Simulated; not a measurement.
**Density of states of TiRh**

```cif
data_structure
_symmetry_space_group_name_H-M 'P4/mmm'
_symmetry_Int_Tables_number 123
_cell_length_a 2.9406
_cell_length_b 2.9406
_cell_length_c 3.4110
_cell_angle_alpha 90.000
_cell_angle_beta 90.000
_cell_angle_gamma 90.000
_cell_volume 29.50
loop_
_atom_site_label
_atom_site_type_symbol
_atom_site_symmetry_multiplicity
_atom_site_Wyckoff_symbol
_atom_site_fract_x
_atom_site_fract_y
_atom_site_fract_z
_atom_site_occupancy
Ti1 Ti 1 d 0.50000 0.50000 0.50000 1
Rh1 Rh 1 a 0.00000 0.00000 0.00000 1
```

The runs use the primitive cell with vectors (2.941, 0.000, 0.000), (0.000, 2.941, 0.000), (0.000, 0.000, 3.411) Å, to which the k mesh refers.

The cell is the one relaxed in the Materials Project (mp-2583), not relaxed further here; entries there can be hypothetical.

Spin polarisation is left out, and whether a magnetic state lies lower isn't shown here.

These are results of an electronic-structure code, DFT, r2SCAN, all-electron LAPW, scalar-relativistic, not measurements.

Settings: a Γ-centred 14×14×12 k mesh, Fermi–Dirac smearing of 0.05 eV, basis error target 0.25 meV/atom, no spin polarisation.

States per eV and cell, averaged over 0.4 eV, from -7.8 to 0.4 eV, with energies (bin centres) from the Fermi level; empty bins are left out. The partial columns, the largest 4 alone, are projections on Löwdin-orthogonalised atomic shells (those that the program's projection atoms carry: the occupied ones and, for some elements, an empty d or f shell; other empty shells have no column), summed over atoms of an element. Weights on diffuse s and p shells depend on that basis and aren't pure angular character.

```json
{"E (eV)": "-7.7", "total": "0.04", "Rh 4d": "0.00", "Ti 3d": "0.00", "Rh 5s": "0.02", "Ti 4s": "0.02"}
{"E (eV)": "-7.3", "total": "0.11", "Rh 4d": "0.00", "Ti 3d": "0.00", "Rh 5s": "0.05", "Ti 4s": "0.05"}
{"E (eV)": "-6.9", "total": "0.15", "Rh 4d": "0.00", "Ti 3d": "0.00", "Rh 5s": "0.07", "Ti 4s": "0.07"}
{"E (eV)": "-6.5", "total": "0.21", "Rh 4d": "0.01", "Ti 3d": "0.00", "Rh 5s": "0.09", "Ti 4s": "0.09"}
{"E (eV)": "-6.1", "total": "0.29", "Rh 4d": "0.02", "Ti 3d": "0.01", "Rh 5s": "0.13", "Ti 4s": "0.11"}
{"E (eV)": "-5.7", "total": "0.48", "Rh 4d": "0.11", "Ti 3d": "0.03", "Rh 5s": "0.18", "Ti 4s": "0.14"}
{"E (eV)": "-5.3", "total": "1.76", "Rh 4d": "0.91", "Ti 3d": "0.26", "Rh 5s": "0.31", "Ti 4s": "0.24"}
{"E (eV)": "-4.9", "total": "3.02", "Rh 4d": "1.93", "Ti 3d": "0.50", "Rh 5s": "0.30", "Ti 4s": "0.25"}
{"E (eV)": "-4.5", "total": "3.23", "Rh 4d": "2.32", "Ti 3d": "0.58", "Rh 5s": "0.11", "Ti 4s": "0.18"}
{"E (eV)": "-4.1", "total": "3.41", "Rh 4d": "2.57", "Ti 3d": "0.61", "Rh 5s": "0.10", "Ti 4s": "0.07"}
{"E (eV)": "-3.7", "total": "2.69", "Rh 4d": "2.13", "Ti 3d": "0.42", "Rh 5s": "0.05", "Ti 4s": "0.04"}
{"E (eV)": "-3.3", "total": "3.07", "Rh 4d": "2.41", "Ti 3d": "0.50", "Rh 5s": "0.08", "Ti 4s": "0.03"}
{"E (eV)": "-2.9", "total": "3.22", "Rh 4d": "2.50", "Ti 3d": "0.51", "Rh 5s": "0.11", "Ti 4s": "0.05"}
{"E (eV)": "-2.5", "total": "3.26", "Rh 4d": "2.49", "Ti 3d": "0.51", "Rh 5s": "0.11", "Ti 4s": "0.08"}
{"E (eV)": "-2.1", "total": "2.16", "Rh 4d": "1.46", "Ti 3d": "0.41", "Rh 5s": "0.10", "Ti 4s": "0.13"}
{"E (eV)": "-1.7", "total": "1.37", "Rh 4d": "0.71", "Ti 3d": "0.40", "Rh 5s": "0.07", "Ti 4s": "0.12"}
{"E (eV)": "-1.3", "total": "0.85", "Rh 4d": "0.25", "Ti 3d": "0.37", "Rh 5s": "0.06", "Ti 4s": "0.10"}
{"E (eV)": "-0.9", "total": "0.92", "Rh 4d": "0.33", "Ti 3d": "0.36", "Rh 5s": "0.07", "Ti 4s": "0.08"}
{"E (eV)": "-0.5", "total": "1.01", "Rh 4d": "0.27", "Ti 3d": "0.54", "Rh 5s": "0.04", "Ti 4s": "0.07"}
{"E (eV)": "-0.1", "total": "1.98", "Rh 4d": "0.44", "Ti 3d": "1.32", "Rh 5s": "0.03", "Ti 4s": "0.08"}
{"E (eV)": "0.3", "total": "2.80", "Rh 4d": "0.67", "Ti 3d": "1.98", "Rh 5s": "0.03", "Ti 4s": "0.04"}
```

Task: Which of the resolved shells contributes most within 0.3 eV of the Fermi level?

Result: Ti 3d, with 69 % of all states there; Rh 4d follows with 23 %.

Task: Where is the centre of the filled Rh 4d states between -14 eV and the top of the filled states?

Result: -3.43 eV from the Fermi level.

The run behind this (2 atoms in its input) took 1.7 min of wall time on one thread (processor not recorded). The program was a development build.
